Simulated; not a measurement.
GaN with Ca replacing Ga: field gradients at two levels of theory

Cell: a supercell of GaN (wurtzite type, P6_3mc) built from a COD entry, with the ions relaxed around the defect (PBE).

```yaml
crystal:
  lattice:
    - [6.36000, 0.00000, 0.00000]
    - [-4.77000, 8.26188, 0.00000]
    - [0.00000, 0.00000, 10.33200]
  atoms:
    - { symbol: Ca, position: [0.16941, 0.22945, 0.00093] }
    - { symbol: Ga, position: [0.16620, 0.22181, 0.49869] }
    - { symbol: Ga, position: [0.16725, 0.55701, 0.99836] }
    - { symbol: Ga, position: [0.16467, 0.55596, 0.49941] }
    - { symbol: Ga, position: [0.17193, 0.89196, 0.99860] }
    - { symbol: Ga, position: [0.16623, 0.88734, 0.49968] }
    - { symbol: Ga, position: [0.66202, 0.21634, 0.99688] }
    - { symbol: Ga, position: [0.66743, 0.22278, 0.50040] }
    - { symbol: Ga, position: [0.67300, 0.56104, 0.99772] }
    - { symbol: Ga, position: [0.67045, 0.55668, 0.49945] }
    - { symbol: Ga, position: [0.65963, 0.88547, 0.99708] }
    - { symbol: Ga, position: [0.66388, 0.88599, 0.49985] }
    - { symbol: Ga, position: [0.33403, 0.11040, 0.25399] }
    - { symbol: Ga, position: [0.33515, 0.10971, 0.74798] }
    - { symbol: Ga, position: [0.33467, 0.44527, 0.25444] }
    - { symbol: Ga, position: [0.33744, 0.44935, 0.74614] }
    - { symbol: Ga, position: [0.33240, 0.77682, 0.24805] }
    - { symbol: Ga, position: [0.33161, 0.77698, 0.75133] }
    - { symbol: Ga, position: [0.83120, 0.10941, 0.25353] }
    - { symbol: Ga, position: [0.82780, 0.10832, 0.74801] }
    - { symbol: Ga, position: [0.83223, 0.44277, 0.24722] }
    - { symbol: Ga, position: [0.83331, 0.44381, 0.75052] }
    - { symbol: Ga, position: [0.83381, 0.77792, 0.24788] }
    - { symbol: Ga, position: [0.83433, 0.77786, 0.75074] }
    - { symbol: N, position: [0.16654, 0.22193, 0.21444] }
    - { symbol: N, position: [0.16646, 0.22282, 0.68894] }
    - { symbol: N, position: [0.16649, 0.55406, 0.18800] }
    - { symbol: N, position: [0.16370, 0.55649, 0.68593] }
    - { symbol: N, position: [0.16751, 0.88931, 0.18840] }
    - { symbol: N, position: [0.16532, 0.88693, 0.68628] }
    - { symbol: N, position: [0.66557, 0.22026, 0.18787] }
    - { symbol: N, position: [0.66854, 0.22442, 0.68595] }
    - { symbol: N, position: [0.66640, 0.55517, 0.18756] }
    - { symbol: N, position: [0.67220, 0.55697, 0.68619] }
    - { symbol: N, position: [0.66559, 0.88798, 0.18743] }
    - { symbol: N, position: [0.66335, 0.88479, 0.68673] }
    - { symbol: N, position: [0.33488, 0.10935, 0.44245] }
    - { symbol: N, position: [0.34488, 0.10120, 0.92991] }
    - { symbol: N, position: [0.33625, 0.44759, 0.44288] }
    - { symbol: N, position: [0.36003, 0.47736, 0.92738] }
    - { symbol: N, position: [0.33215, 0.77680, 0.43628] }
    - { symbol: N, position: [0.32527, 0.77477, 0.93866] }
    - { symbol: N, position: [0.82855, 0.10828, 0.44229] }
    - { symbol: N, position: [0.80029, 0.09620, 0.92987] }
    - { symbol: N, position: [0.83290, 0.44375, 0.43562] }
    - { symbol: N, position: [0.83199, 0.44242, 0.93913] }
    - { symbol: N, position: [0.83403, 0.77796, 0.43631] }
    - { symbol: N, position: [0.84099, 0.78274, 0.93860] }
```

Sites (sets of like atoms) are named by element and the number of their first atom in this list.

First run. Method: Kohn–Sham DFT, PBE, plane waves and PAW, scalar-relativistic, 420 eV cutoff, Γ-centred 4×3×2 k-points, Fermi–Dirac smearing 0.01 eV, cell charge -1.

```json
{"site": "Ca", "atom": "1", "V_zz (10²¹ V/m²)": "-0.91", "η": "0.95"}
{"site": "Ga2", "atom": "2", "V_zz (10²¹ V/m²)": "1.30", "η": "0.09"}
{"site": "Ga7", "atom": "7", "V_zz (10²¹ V/m²)": "5.51", "η": "0.10"}
{"site": "Ga8", "atom": "8", "V_zz (10²¹ V/m²)": "-0.74", "η": "0.65"}
{"site": "Ga13", "atom": "13", "V_zz (10²¹ V/m²)": "-3.15", "η": "0.34"}
{"site": "Ga15", "atom": "15", "V_zz (10²¹ V/m²)": "-2.99", "η": "0.49"}
{"site": "Ga19", "atom": "19", "V_zz (10²¹ V/m²)": "-3.14", "η": "0.30"}
{"site": "N25", "atom": "25", "V_zz (10²¹ V/m²)": "-5.91", "η": "0.03"}
{"site": "N38", "atom": "38", "V_zz (10²¹ V/m²)": "-5.92", "η": "0.13"}
{"site": "N40", "atom": "40", "V_zz (10²¹ V/m²)": "-6.06", "η": "0.02"}
{"site": "N41", "atom": "41", "V_zz (10²¹ V/m²)": "-0.13", "η": "0.79"}
{"site": "N42", "atom": "42", "V_zz (10²¹ V/m²)": "-1.26", "η": "0.72"}
{"site": "N44", "atom": "44", "V_zz (10²¹ V/m²)": "-6.05", "η": "0.06"}
{"site": "N47", "atom": "47", "V_zz (10²¹ V/m²)": "0.13", "η": "0.53"}
```

Second run. The same atoms and settings, except that the functional is r2SCAN and the cutoff is 500 eV.

(1) What does the second run give?

Results:

(1) 

| site | atom | V_zz | η | change of V_zz |
| --- | --- | --- | --- | --- |
| Ca | 1 | 0.92 | 0.99 | – |
| Ga2 | 2 | 1.41 | 0.08 | +0.11 |
| Ga7 | 7 | 5.58 | 0.10 | +0.07 |
| Ga8 | 8 | -0.72 | 0.68 | +0.02 |
| Ga13 | 13 | -3.24 | 0.30 | -0.09 |
| Ga15 | 15 | -3.08 | 0.45 | -0.09 |
| Ga19 | 19 | -3.23 | 0.27 | -0.09 |
| N25 | 25 | -6.04 | 0.03 | -0.13 |
| N38 | 38 | -6.06 | 0.13 | -0.14 |
| N40 | 40 | -6.19 | 0.02 | -0.13 |
| N41 | 41 | -0.14 | 0.64 | -0.01 |
| N42 | 42 | -1.33 | 0.71 | -0.07 |
| N44 | 44 | -6.18 | 0.06 | -0.13 |
| N47 | 47 | 0.12 | 0.67 | -0.01 |

The largest change of V_zz along a kept axis is on N38, from -5.92 to -6.06. In per cent, |V_zz| changes by -3 to +9 on Ga, +2 to +6 on N (all sites that start above 0.5, bar those whose gradient vanishes or changes sign or whose main axis turns by over 40°). Where |V_zz| stays above 0.1 and the axes keep their order, η moves most on N41, from 0.79 to 0.64. On Ca the largest principal value lies along another axis in the second run, so the two V_zz can't be compared directly. The table leaves out 34 of the 48 sites, with |V_zz| up to 3.87; their tensors move by 0.09 at most along any direction. The statements above cover all sites.

The defect repeats with the cell of 48 atoms, so it feels its images: sites between two images don't show the values beside a lone defect, and zeros or small values of η there can come from the images' arrangement. Ga and N carry a gradient in the pure host already, so the values there aren't the defect's effect alone. A uniform background compensates the cell's charge.
For the first run: The cell keeps the host's lattice, where the PBE pressure is 10 GPa (in a charged cell this depends on the convention for the mean potential).

Time and hardware: of two timed runs behind this (inputs of 48 atoms), the shorter took 4 min of wall time and the longer 6.3 min, on 4 threads of Arm Neoverse V2. Launch command: `dft run input.yaml --threads 4 --pin off --max-ram 8192MiB --backend cpu --events-out ev --progress --plain --runs-dir out`. The machines were shared, so the times are rough. The program was a development build.
